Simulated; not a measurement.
Space group P6_3mc (No. 186). a = 3.993 Å, b = 3.993 Å, c = 6.588 Å, α = 90.00°, β = 90.00°, γ = 120.00°
```
atom site symmetry x y z
  Ga    2b       3m.  0.3333  0.6667  0.0001
  As    2b       3m.  0.3333  0.6667  0.3739
```

Equation of state of this GaAs structure (not necessarily the ground state), with shape and atoms relaxed at each volume where symmetry leaves them free. Theory: DFT r2SCAN, scalar-relativistic, plane waves, PAW.

Plane waves to 500 eV, a k mesh through Γ of 12×12×4 on the computed 4-atom cell and Gaussian smearing (0.02 eV); no spin polarisation.

```
V (Å³/atom) E − E(largest V) (meV/atom) P (GPa) gap on mesh (eV)
     21.382                         4.16     5.13              1.26
     22.064                       -11.62     2.35              1.17
     22.747                       -16.50     0.00              0.96
     23.429                       -12.15    -1.99              0.73
     24.111                         0.00    -3.66              0.52
```

Task: Fit a third-order Birch–Murnaghan equation to E(V).

Result: V0 = 22.75 Å³/atom, B0 = 72 GPa, B0' = 4.6.

This wurtzite form isn't the usual stable structure of the compound.

Wall time of the runs with 4 atoms in the input, where recorded: r2SCAN fixed-volume relaxation (7 runs), 37 to 98 s each; r2SCAN cell relaxation, 97 s. They ran on one thread of Intel Xeon Platinum 8259CL (Skylake/Cascade Lake) or Intel Xeon Platinum 8581C (Emerald Rapids). This isn't a like-for-like benchmark. The hosts were shared with other jobs. The program was a development build.
